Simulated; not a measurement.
Suppose SbS takes space group Immm (No. 71), with Sb on 2d; S on 2b.

All numbers below come from an electronic-structure code, DFT PBE, scalar-relativistic, plane waves, PAW. Cutoff 420 eV, Γ-centred mesh, Gaussian smearing, no spin polarisation.

Formation energies are uncorrected and refer to the elements' standard structures at the same level.

**Question.** Predict the relaxed structure.

**Answer.**

Space group Immm (No. 71). a = 3.567 Å, b = 4.583 Å, c = 5.734 Å, α = 90.00°, β = 90.00°, γ = 90.00°
| atom | site | symmetry | x | y | z |
| --- | --- | --- | --- | --- | --- |
| Sb | 2d | mmm | 0.5000 | 0.0000 | 0.5000 |
| S | 2b | mmm | 0.5000 | 0.0000 | 0.0000 |

Sb is surrounded by 6 S at 2.87–2.90 Å; around S lie 6 Sb at 2.87–2.90 Å. Another local minimum with the same sites may exist.

**Question.** And its energy and gap?

**Answer.** The formation energy is +0.04 eV/atom. The gap on the 20×20×20 mesh of the 2-atom cell is 0 eV (a metal). It can't be a ground state, since the elements alone are lower.

The last run used Gaussian smearing of 0.10 eV. Spin–orbit coupling, which can matter for Sb, is left out. An odd number of electrons in the primitive cell allows no gap without spin; a larger cell or a magnetic state could open one. The reference form of S is held partly by dispersion forces, which this level lacks. A structure relaxed within its symmetry needn't be a true minimum. Another cell of SbS relaxed alike, in P-1 (a Materials Project cell), lies 96 meV/atom lower, so this cell isn't the stable form at this level.

Wall-clock times, where recorded: PBE single point (2 atoms), 4.4 s; PBE cell relaxation (3 runs, 2 to 4 atoms), 1.7 to 28 min each. They ran on one thread of AMD EPYC (Zen 3). Launch command: `dft run input.yaml --threads 1 --pin off --max-ram 2560MiB --backend cpu --events-out ev --progress --plain --runs-dir out`. The times give a sense of scale, and aren't a controlled comparison. The hosts were shared with other jobs. The program was a development build.
